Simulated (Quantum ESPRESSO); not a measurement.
# MnSe (Fm-3m) in Quantum ESPRESSO: a series of runs, part 3 of 3

Quantum ESPRESSO 7.5.

## (11) Band structure, LDA, collinear spin, ferromagnetic start

pw.in reads:

```
&CONTROL
  calculation = 'scf'
  prefix = 'pwscf'
  outdir = './tmp'
  pseudo_dir = './pseudo'
  tprnfor = .true.
  tstress = .true.
  disk_io = 'low'
/
&SYSTEM
  ibrav = 0
  nat = 2
  ntyp = 2
  ecutwfc = 96
  nbnd = 26
  occupations = 'smearing'
  smearing = 'fd'
  degauss = 0.00367493
  nspin = 2
  starting_magnetization(1) = 0
  starting_magnetization(2) = 0.2667
/
&ELECTRONS
  conv_thr = 4d-10
  electron_maxstep = 120
  mixing_beta = 0.3
/
ATOMIC_SPECIES
Se    78.9710 Se.upf
Mn    54.9380 Mn.upf
CELL_PARAMETERS angstrom
   0.0000000000    2.7342916492    2.7342916492
   2.7342916492    0.0000000000    2.7342916492
   2.7342916492    2.7342916492    0.0000000000
ATOMIC_POSITIONS crystal
Se     0.5000000000    0.5000000000    0.5000000000
Mn     0.0000000000    0.0000000000    0.0000000000
K_POINTS automatic
8 8 8 0 0 0
```

bands.in reads:

```
&CONTROL
  calculation = 'bands'
  prefix = 'pwscf'
  outdir = './tmp'
  pseudo_dir = './pseudo'
  disk_io = 'low'
  verbosity = 'high'
/
&SYSTEM
  ibrav = 0
  nat = 2
  ntyp = 2
  ecutwfc = 96
  nbnd = 26
  occupations = 'smearing'
  smearing = 'fd'
  degauss = 0.00367493
  nspin = 2
  starting_magnetization(1) = 0
  starting_magnetization(2) = 0.2667
/
&ELECTRONS
  conv_thr = 1d-08
  electron_maxstep = 120
  mixing_beta = 0.3
  diago_full_acc = .true.
/
ATOMIC_SPECIES
Se    78.9710 Se.upf
Mn    54.9380 Mn.upf
CELL_PARAMETERS angstrom
   0.0000000000    2.7342916492    2.7342916492
   2.7342916492    0.0000000000    2.7342916492
   2.7342916492    2.7342916492    0.0000000000
ATOMIC_POSITIONS crystal
Se     0.5000000000    0.5000000000    0.5000000000
Mn     0.0000000000    0.0000000000    0.0000000000
K_POINTS crystal
60
 0.0000000000  0.0000000000  0.0000000000 1
 0.0625000000  0.0000000000  0.0625000000 1
 0.1250000000  0.0000000000  0.1250000000 1
 0.1875000000  0.0000000000  0.1875000000 1
 0.2500000000  0.0000000000  0.2500000000 1
 0.3125000000  0.0000000000  0.3125000000 1
 0.3750000000  0.0000000000  0.3750000000 1
 0.4375000000  0.0000000000  0.4375000000 1
 0.5000000000  0.0000000000  0.5000000000 1
 0.5000000000  0.0625000000  0.5625000000 1
 0.5000000000  0.1250000000  0.6250000000 1
 0.5000000000  0.1875000000  0.6875000000 1
 0.5000000000  0.2500000000  0.7500000000 1
 0.4375000000  0.3125000000  0.7500000000 1
 0.3750000000  0.3750000000  0.7500000000 1
 0.3375000000  0.3375000000  0.6750000000 1
 0.3000000000  0.3000000000  0.6000000000 1
 0.2625000000  0.2625000000  0.5250000000 1
 0.2250000000  0.2250000000  0.4500000000 1
 0.1875000000  0.1875000000  0.3750000000 1
 0.1500000000  0.1500000000  0.3000000000 1
 0.1125000000  0.1125000000  0.2250000000 1
 0.0750000000  0.0750000000  0.1500000000 1
 0.0375000000  0.0375000000  0.0750000000 1
 0.0000000000  0.0000000000  0.0000000000 1
 0.0625000000  0.0625000000  0.0625000000 1
 0.1250000000  0.1250000000  0.1250000000 1
 0.1875000000  0.1875000000  0.1875000000 1
 0.2500000000  0.2500000000  0.2500000000 1
 0.3125000000  0.3125000000  0.3125000000 1
 0.3750000000  0.3750000000  0.3750000000 1
 0.4375000000  0.4375000000  0.4375000000 1
 0.5000000000  0.5000000000  0.5000000000 1
 0.5250000000  0.4500000000  0.5250000000 1
 0.5500000000  0.4000000000  0.5500000000 1
 0.5750000000  0.3500000000  0.5750000000 1
 0.6000000000  0.3000000000  0.6000000000 1
 0.6250000000  0.2500000000  0.6250000000 1
 0.5833333333  0.2500000000  0.6666666667 1
 0.5416666667  0.2500000000  0.7083333333 1
 0.5000000000  0.2500000000  0.7500000000 1
 0.5000000000  0.2857142857  0.7142857143 1
 0.5000000000  0.3214285714  0.6785714286 1
 0.5000000000  0.3571428571  0.6428571429 1
 0.5000000000  0.3928571429  0.6071428571 1
 0.5000000000  0.4285714286  0.5714285714 1
 0.5000000000  0.4642857143  0.5357142857 1
 0.5000000000  0.5000000000  0.5000000000 1
 0.4821428571  0.4821428571  0.5357142857 1
 0.4642857143  0.4642857143  0.5714285714 1
 0.4464285714  0.4464285714  0.6071428571 1
 0.4285714286  0.4285714286  0.6428571429 1
 0.4107142857  0.4107142857  0.6785714286 1
 0.3928571429  0.3928571429  0.7142857143 1
 0.3750000000  0.3750000000  0.7500000000 1
 0.6250000000  0.2500000000  0.6250000000 1
 0.5937500000  0.1875000000  0.5937500000 1
 0.5625000000  0.1250000000  0.5625000000 1
 0.5312500000  0.0625000000  0.5312500000 1
 0.5000000000  0.0000000000  0.5000000000 1
```

Potentials or basis: PseudoDojo 0.4.1 SR LDA standard.

On the command line:

```
OMP_NUM_THREADS=1 pw.x -in pw.in > pw.out
OMP_NUM_THREADS=1 pw.x -in bands.in > bands.out
```

Run time: 4.2 min. Hardware: 1 thread of Arm Neoverse V1, shared host; peak memory 0.25 GiB.

It converged, with:

```yaml
Free_energy: -6258.2276 eV
Pressure: -9.0 GPa
Band_gap_on_the_k_mesh: none (metal or under the smearing width)
Net_moment: 4.66 μB per cell
Absolute_moment: 4.66 μB per cell
Site_moments: Se +0.12; Mn +4.21 μB
Valence_electrons_inside_the_program's_atomic_spheres: Se 14.36; Mn 13.40
```

Levels at the corners of the path, in eV from the Fermi level:
Spin up:
| point | band 14 | band 15 | band 16 | band 17 | band 18 | band 19 | band 20 | band 21 | band 22 | band 23 |
| --- | --- | --- | --- | --- | --- | --- | --- | --- | --- | --- |
| Γ | -3.20 | -3.20 | -1.42 | -1.42 | -1.42 | 0.91 | 8.34 | 8.34 | 8.34 | 9.53 |
| X | -3.11 | -3.01 | -2.76 | -2.76 | -2.41 | 0.28 | 5.08 | 10.18 | 11.03 | 11.03 |
| W | -2.76 | -2.64 | -2.64 | -2.55 | -2.16 | 3.79 | 5.90 | 7.12 | 7.12 | 12.55 |
| K | -3.04 | -2.82 | -2.58 | -2.36 | -1.36 | 1.99 | 6.08 | 8.46 | 8.55 | 9.99 |
| Γ | -3.20 | -3.20 | -1.42 | -1.42 | -1.42 | 0.91 | 8.34 | 8.34 | 8.34 | 9.53 |
| L | -2.87 | -2.87 | -2.56 | 0.44 | 0.44 | 2.50 | 5.01 | 5.01 | 7.69 | 11.19 |
| U | -3.04 | -2.82 | -2.58 | -2.36 | -1.36 | 1.99 | 6.08 | 8.46 | 8.55 | 9.99 |
| W | -2.76 | -2.64 | -2.64 | -2.55 | -2.16 | 3.79 | 5.90 | 7.12 | 7.12 | 12.55 |
| L | -2.87 | -2.87 | -2.56 | 0.44 | 0.44 | 2.50 | 5.01 | 5.01 | 7.69 | 11.19 |
| K | -3.04 | -2.82 | -2.58 | -2.36 | -1.36 | 1.99 | 6.08 | 8.46 | 8.55 | 9.99 |
| U | -3.04 | -2.82 | -2.58 | -2.36 | -1.36 | 1.99 | 6.08 | 8.46 | 8.55 | 9.99 |
| X | -3.11 | -3.01 | -2.76 | -2.76 | -2.41 | 0.28 | 5.08 | 10.18 | 11.03 | 11.03 |
Spin down:
| point | band 10 | band 11 | band 12 | band 13 | band 14 | band 15 | band 16 | band 17 |
| --- | --- | --- | --- | --- | --- | --- | --- | --- |
| Γ | -14.17 | -1.17 | -1.17 | -1.17 | 0.17 | 0.17 | 0.17 | 0.27 |
| X | -12.95 | -5.13 | -2.78 | -2.78 | -0.73 | 0.62 | 1.13 | 1.13 |
| W | -12.89 | -4.33 | -4.33 | -3.82 | 0.76 | 0.76 | 0.86 | 1.13 |
| K | -12.92 | -4.73 | -4.42 | -2.92 | 0.14 | 1.02 | 1.12 | 1.16 |
| Γ | -14.17 | -1.17 | -1.17 | -1.17 | 0.17 | 0.17 | 0.17 | 0.27 |
| L | -13.11 | -5.99 | -2.90 | -2.90 | 0.92 | 0.92 | 1.07 | 2.92 |
| U | -12.92 | -4.73 | -4.42 | -2.92 | 0.14 | 1.02 | 1.12 | 1.16 |
| W | -12.89 | -4.33 | -4.33 | -3.82 | 0.76 | 0.76 | 0.86 | 1.13 |
| L | -13.11 | -5.99 | -2.90 | -2.90 | 0.92 | 0.92 | 1.07 | 2.92 |
| K | -12.92 | -4.73 | -4.42 | -2.92 | 0.14 | 1.02 | 1.12 | 1.16 |
| U | -12.92 | -4.73 | -4.42 | -2.92 | 0.14 | 1.02 | 1.12 | 1.16 |
| X | -12.95 | -5.13 | -2.78 | -2.78 | -0.73 | 0.62 | 1.13 | 1.13 |

Caveat: a cell with one magnetic atom can't hold antiferromagnetic order, which such compounds often take; semilocal functionals often make such compounds metallic where correlation or magnetic order opens a gap, which also shifts bond lengths. With open d or f shells a metallic result of LDA can be an artefact of self-interaction; +U or a hybrid may open a gap.

## (12) Overview

| task | level | potentials or basis | form of the LDA correlation | gap on the mesh (eV) | pressure (GPa) | moment (μB) |
| --- | --- | --- | --- | --- | --- | --- |
| band structure | PBE | PseudoDojo 0.4.1 SR PBE standard | - | none | -1.9 | 4.76 |
| equation of state | PBE | PseudoDojo 0.4.1 SR PBE standard | - | - | - | - |
| band structure | LDA | PseudoDojo 0.4.1 SR LDA standard | PW92 | none | -9.0 | 4.66 |

Alike in all rows: spin collinear, ferromagnetic start; cell as given; k mesh 8 × 8 × 8; cutoff (eV) 1306; smearing fermi-dirac 0.05 eV.

Caveats: a cell with one magnetic atom can't hold antiferromagnetic order, which such compounds often take (some runs); semilocal functionals often make such compounds metallic where correlation or magnetic order opens a gap, which also shifts bond lengths (some runs).

Absolute energies hang on the potentials; compare differences alone.
